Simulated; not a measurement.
The system is Ta2O5.

```
CELL_PARAMETERS angstrom
3.67700 0.00000 0.00000
0.00000 3.89700 0.00000
0.00000 0.00000 6.21700
ATOMIC_POSITIONS crystal
Ta 0.00000 0.00000 0.00000
Ta 0.50000 0.00000 0.50000
O 0.00000 0.50000 0.00000
O 0.50000 0.00000 0.00000
O 0.50000 0.50000 0.50000
O 0.00000 0.00000 0.68100
O 0.00000 0.00000 0.31900
```

- Program: an electronic-structure code
- Task: relaxation of cell and atoms
- Functional: PBEsol
- Dispersion: D3(BJ)
- Potentials or basis: built-in PAW
- Cutoff: 420 eV (not typed: the program's choice for these potentials)
- k mesh: 7 × 7 × 5
- Occupations: fermi-dirac, width 0.05 eV
- Spin: no spin polarisation

At the start: volume 12.73 Å³/atom.

Q: Where does the relaxation end?

A: It ends after 8 steps and the volume is 12.88 Å³/atom (+1.2 %); space group Pmmm (No. 47, to 0.05 Å).

The path:
```
step  energy change (eV)  largest force (eV/Å)  volume (Å³)
   1              0.0000                0.8288        89.09
   2             -0.0983                0.3378        89.85
   3             -0.1032                0.0363        90.01
   4             -0.1030                0.0178        90.11
   5             -0.1031                0.0001        90.09
   6             -0.1101                0.0001        90.09
   7             -0.1099                0.0006        90.18
   8             -0.1103                0.0005        90.18
```

Final structure:
```cif
data_structure
_symmetry_space_group_name_H-M 'P 1'
_symmetry_Int_Tables_number 1
_cell_length_a 3.6634
_cell_length_b 3.8502
_cell_length_c 6.3936
_cell_angle_alpha 90.000
_cell_angle_beta 90.000
_cell_angle_gamma 90.000
_cell_volume 90.18
loop_
_atom_site_label
_atom_site_type_symbol
_atom_site_fract_x
_atom_site_fract_y
_atom_site_fract_z
_atom_site_occupancy
Ta1 Ta 0.00000 0.00000 0.00000 1
Ta2 Ta 0.50000 0.00000 0.50000 1
O1 O 0.00000 0.50000 0.00000 1
O2 O 0.50000 0.00000 0.00000 1
O3 O 0.50000 0.50000 0.50000 1
O4 O 0.00000 0.00000 0.67908 1
O5 O 0.00000 0.00000 0.32092 1
```

Caveat: the plane-wave basis is chosen anew once the cell has moved, so the energies of steps on either side of that aren't comparable; the pressure holds a Pulay correction of +0.7 GPa for the finite cutoff; the PAW data sets come from PBE, with cores solved anew for the run's functional, which leaves a small shift of forces and pressure.

Time and hardware: the PBEsol+D3(BJ) cell relaxation behind this (7 atoms in its input) needed 21 s (wall time) on 4 threads of Arm Neoverse V2, with a peak memory of 0.47 GiB. The command was `dft run input.yaml --threads 4 --pin off --max-ram 11264MiB --backend cpu --events-out ev --progress --plain --runs-dir out`. The host was shared, and the program was a development build.
